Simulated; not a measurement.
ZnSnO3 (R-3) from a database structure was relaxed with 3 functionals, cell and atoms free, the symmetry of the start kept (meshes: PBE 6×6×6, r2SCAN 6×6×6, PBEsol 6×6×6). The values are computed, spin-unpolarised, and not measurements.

The r2SCAN result:
```
Zn Sn O
1.0
     2.64960    1.52975    4.68668
    -2.64960    1.52975    4.68668
     0.00000   -3.05949    4.68668
Zn Sn O
2 2 6
Direct
  0.36484 0.36484 0.36484
  0.63516 0.63516 0.63516
  0.14974 0.14974 0.14974
  0.85026 0.85026 0.85026
  0.05055 0.44583 0.75926
  0.75926 0.05055 0.44583
  0.44583 0.75926 0.05055
  0.94945 0.55417 0.24074
  0.55417 0.24074 0.94945
  0.24074 0.94945 0.55417
```

Space group R-3 (No. 148), trigonal; a = 5.299 Å, c = 14.060 Å in the conventional setting, 11.40 Å³ an atom. Around Zn lie 6 O at 2.03–2.29 Å; around Sn lie 6 O at 2.04–2.12 Å; around O lie 2 Zn at 2.03–2.29 Å and 2 Sn at 2.04–2.12 Å.

Question: How does the cell change with PBE?

Answer: a = 5.372 Å, c = 14.278 Å; the volume differs by +4.3 % from r2SCAN's. Zn is surrounded by 6 O at 2.05–2.34 Å; Sn is surrounded by 6 O at 2.07–2.14 Å; O is surrounded by 2 Zn at 2.05–2.34 Å and 2 Sn at 2.07–2.14 Å.

Question: How does the cell change with PBEsol?

Answer: a = 5.308 Å, c = 14.026 Å; the volume differs by +0.1 % from r2SCAN's. Around Zn lie 6 O at 2.02–2.29 Å; around Sn lie 6 O at 2.05–2.12 Å; around O lie 2 Zn at 2.02–2.29 Å and 2 Sn at 2.05–2.12 Å.

Wall times with 10 atoms in the input: PBE band structure, 8.1 s; PBE relaxation, 36 s; PBEsol relaxation, 39 s; r2SCAN relaxation, 63 s. They ran on 4 threads of Arm Neoverse V1. Launch command: `dft run input.yaml --threads 4 --pin off --max-ram 6451MiB --backend cpu --events-out ev --progress --plain --runs-dir out`. This isn't a like-for-like benchmark. The hosts were shared with other jobs. The program was a development build.
